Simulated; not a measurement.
Crystal: TiAu.

```
Au Ti
1.0
     3.32226    0.00000    0.00000
     0.00000    3.32226    0.00000
     0.00000    0.00000    6.10292
Au Ti
2 2
Direct
  0.50000 0.00000 0.63966
  0.00000 0.50000 0.36034
  0.50000 0.00000 0.13550
  0.00000 0.50000 0.86450
```

Measurements of this composition are mostly on another form, of space group No. 51.

- Program: an electronic-structure code
- Task: single point
- Functional: PBEsol
- Potentials or basis: all-electron LAPW, scalar-relativistic
- Cutoff: 263 eV (chosen from the basis error)
- Basis error allowed: 0.001 eV/atom
- k mesh: 8 × 8 × 5
- Occupations: fermi-dirac, width 0.05 eV
- Spin: no spin polarisation

On this cell: pressure -3.7 GPa; largest force 0.022 eV/Å; band gap on the k mesh none (metal or under the smearing width).

The same run follows on a disturbed copy (atoms moved at random, drawn with an rms of 0.05 Å):

```
Au Ti
1.0
     3.32226    0.00000    0.00000
     0.00000    3.32226    0.00000
     0.00000    0.00000    6.10292
Au Ti
2 2
Direct
  0.50708 0.99446 0.64533
  0.00485 0.49349 0.36454
  0.50359 0.00047 0.13615
  0.00738 0.49366 0.87126
```

What changes?

The energy (extrapolated to zero smearing) moves by +1.8 meV/atom; pressure -3.9 GPa; largest force 0.349 eV/Å; band gap on the k mesh none (metal or under the smearing width).

Forces in eV/Å, atoms in the order of the input:
```
Au  -0.016 -0.004 -0.056
Au   0.002  0.092 -0.018
Ti   0.067 -0.178  0.292
Ti  -0.053  0.089 -0.219
```

Stress tensor (GPa, compression positive):
```
-3.71  0.00  0.02
 0.00 -3.71  0.02
 0.02  0.02 -4.21
```

Cost: of two timed runs behind this (PBEsol single point; inputs of 4 atoms), the shorter needed 26 s of wall time and the longer 3.2 min, on 2 threads of AMD EPYC 7R43 (Zen 3). Launch command: `dft run input.yaml --threads 2 --pin off --max-ram 8192MiB --backend cpu --events-out ev --progress --plain --runs-dir out`. The hosts were shared with other jobs. The program was a development build.
